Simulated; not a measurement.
**AlH₃O₃: do the settings matter for the field gradients?**

Cell: an entry of the Crystallography Open Database (COD; perhaps a calculated or model structure) whose atoms were relaxed with PBE, the cell held.

Space group P2_12_12_1 (No. 19); a = 5.0635, b = 5.1397, c = 7.2556 Å.

```csv
site,Wyckoff,site symmetry,x,y,z
Al,4a,1,0.7518,0.4997,0.0004
H5,4a,1,0.4649,0.7975,0.2533
H9,4a,1,0.2860,0.5417,0.5203
H13,4a,1,0.9196,0.8310,0.2014
O17,4a,1,0.3674,0.9631,0.2501
O21,4a,1,0.9154,0.8217,0.4409
O25,4a,1,0.9264,0.8193,0.0641
```

One atom of each set is listed.

Reference run. Level of theory: DFT, PBE, plane waves and PAW, scalar-relativistic, 420 eV cutoff, Γ-centred 4×4×3 k-points, Fermi–Dirac smearing 0.02 eV.

(1) The input is changed as follows: `hamiltonian.xc`: pbe → rpbe. What happens to V_zz (10²¹ V/m²) and η?

Answers

(1) 

```json
{"site": "Al", "V_zz reference": "0.65", "η reference": "0.56", "V_zz changed": "0.64", "η changed": "0.56"}
{"site": "H5", "V_zz reference": "3.51", "η reference": "0.09", "V_zz changed": "3.50", "η changed": "0.09"}
{"site": "H9", "V_zz reference": "2.82", "η reference": "0.09", "V_zz changed": "2.81", "η changed": "0.09"}
{"site": "H13", "V_zz reference": "2.91", "η reference": "0.09", "V_zz changed": "2.89", "η changed": "0.09"}
{"site": "O17", "V_zz reference": "10.28", "η reference": "0.85", "V_zz changed": "10.57", "η changed": "0.84"}
{"site": "O21", "V_zz reference": "8.06", "η reference": "0.84", "V_zz changed": "8.32", "η changed": "0.82"}
{"site": "O25", "V_zz reference": "8.77", "η reference": "0.85", "V_zz changed": "9.05", "η changed": "0.84"}
```

The largest change of V_zz is on O17, from 10.28 to 10.57. In per cent, |V_zz| changes by 0 on Al, -1 to 0 on H, +3 on O (all sites that start above 0.5). Its pressure is 6 GPa, against 2 GPa in the reference run.

Of two timed runs behind this (inputs of 28 atoms), the shorter needed 32 s of wall time and the longer 94 s, on one thread of Arm Neoverse V2. Launch command: `dft run input.yaml --threads 1 --pin off --max-ram 3072MiB --backend cpu --events-out ev --progress --plain --runs-dir out`. The hosts were shared with other jobs. The program was a development build.
